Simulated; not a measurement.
Method: DFT PBE, scalar-relativistic, plane waves, PAW. All cells share a 420 eV cutoff and Γ-centred k meshes spaced at most about 0.3 Å⁻¹ (about 0.25 or finer for metals, 2π included). Spin is collinear.

All energies are static (0 K, no zero-point motion).

Two forms of FeNi₃ were relaxed alike.

A. (parallel moments up to 2.9 μB)

```yaml
crystal:
  lattice:
    - [3.54369, 0.00000, 0.00000]
    - [0.00000, 3.54369, 0.00000]
    - [0.00000, 0.00000, 3.54369]
  atoms:
    - { symbol: Fe, position: [0.00000, 0.00000, 0.00000] }
    - { symbol: Ni, position: [0.00000, 0.50000, 0.50000] }
    - { symbol: Ni, position: [0.50000, 0.00000, 0.50000] }
    - { symbol: Ni, position: [0.50000, 0.50000, 0.00000] }
```

B. (parallel moments up to 2.8 μB)

```yaml
crystal:
  lattice:
    - [4.49570, 0.00000, 0.00000]
    - [0.00000, 4.49570, 0.00000]
    - [0.00000, 0.00000, 4.49570]
  atoms:
    - { symbol: Fe, position: [0.00000, 0.00000, 0.00000] }
    - { symbol: Fe, position: [0.50000, 0.50000, 0.50000] }
    - { symbol: Ni, position: [0.00000, 0.50000, 0.25000] }
    - { symbol: Ni, position: [0.00000, 0.50000, 0.75000] }
    - { symbol: Ni, position: [0.25000, 0.00000, 0.50000] }
    - { symbol: Ni, position: [0.75000, 0.00000, 0.50000] }
    - { symbol: Ni, position: [0.50000, 0.75000, 0.00000] }
    - { symbol: Ni, position: [0.50000, 0.25000, 0.00000] }
```

Question: Which form is favoured at zero pressure, and by what margin per atom?

Answer: A is lower, by 146 meV/atom. A has the Cu3Au (L1_2) type, space group Pm-3m (No. 221), 11.1 Å³/atom and no gap on its mesh; B has the A15 type, space group Pm-3n (No. 223), 11.4 Å³/atom and no gap. Counting all near atoms (those within 1.25 times the shortest distance at each site; a plus sign parts nearer from farther groups), A has Fe 12, Ni 12 and B has Fe 12, Ni 2+12. In A, Fe is surrounded by 12 Ni at 2.51 Å; around Ni lie 4 Fe at 2.51 Å and 8 Ni at 2.51 Å. In B, Fe is surrounded by 12 Ni at 2.51 Å; Ni is surrounded by 2 Ni at 2.25 Å, 4 Fe at 2.51 Å and 8 Ni at 2.75 Å. Origin: A, reached from a cell as deposited in COD, among other starts; B, invented. Checks on A: no imaginary mode at Γ (other wave vectors untested).

The magnetic state reached may not be the lowest. Cells relaxed within their symmetry can be saddle points. Some structure types and database cells were kept out of the candidates from the start, so a known form may be missing.
